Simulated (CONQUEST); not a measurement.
Crystal: BeNi.

```
CELL_PARAMETERS angstrom
2.58700 0.00000 0.00000
0.00000 2.58700 0.00000
0.00000 0.00000 2.58700
ATOMIC_POSITIONS crystal
Ni 0.50000 0.50000 0.50000
Be 0.00000 0.00000 0.00000
```

The cell comes from a database or a generator and needn't be the stable form of this composition.

```yaml
Program: CONQUEST 1.3
Task: single point
Functional: PBE
Potentials_or_basis: PseudoDojo NC PBE, DZP, grid cutoff 150 Ha
k_mesh: 10 × 10 × 10
Occupations: fermi-dirac, width 0.05 eV
Spin: collinear spin, ferromagnetic start
Starting_moments: "[1.0, 0.0] μB"
```

On this cell: pressure 9.1 GPa; largest force zero by symmetry; net moment 0.00 μB per cell; band gap on the k mesh none (metal or under the smearing width).

The same run follows on a disturbed copy (atoms moved at random, drawn with an rms of 0.05 Å):

```
Ni Be
1.0
     2.58700    0.00000    0.00000
     0.00000    2.58700    0.00000
     0.00000    0.00000    2.58700
Ni Be
1 1
Direct
  0.51094 0.51025 0.49701
  0.98009 0.01334 0.98186
```

**Question.** What does the disturbed cell give?

**Answer.** The energy (extrapolated to zero smearing) moves by +17.9 meV/atom; pressure 8.3 GPa; largest force 0.723 eV/Å; net moment 0.00 μB per cell; band gap on the k mesh none (metal or under the smearing width).

Forces on the atoms (eV/Å):
```
Ni  -0.644  0.068 -0.321
Be   0.617 -0.081  0.305
```

Stress tensor (GPa, compression positive):
```
 7.95 -0.58  0.73
-0.58  8.79  0.16
 0.73  0.16  8.11
```

Caveats: the basis of atomic orbitals isn't converged, which shifts pressures, moduli and gaps.

Two timed runs behind this (PBE single point) took 5.1 min of wall time each, on one thread of AMD EPYC 9R45 (Zen 5). Launch command: `OMP_NUM_THREADS=1 Conquest`. The hosts were shared with other jobs, which can slow a run.
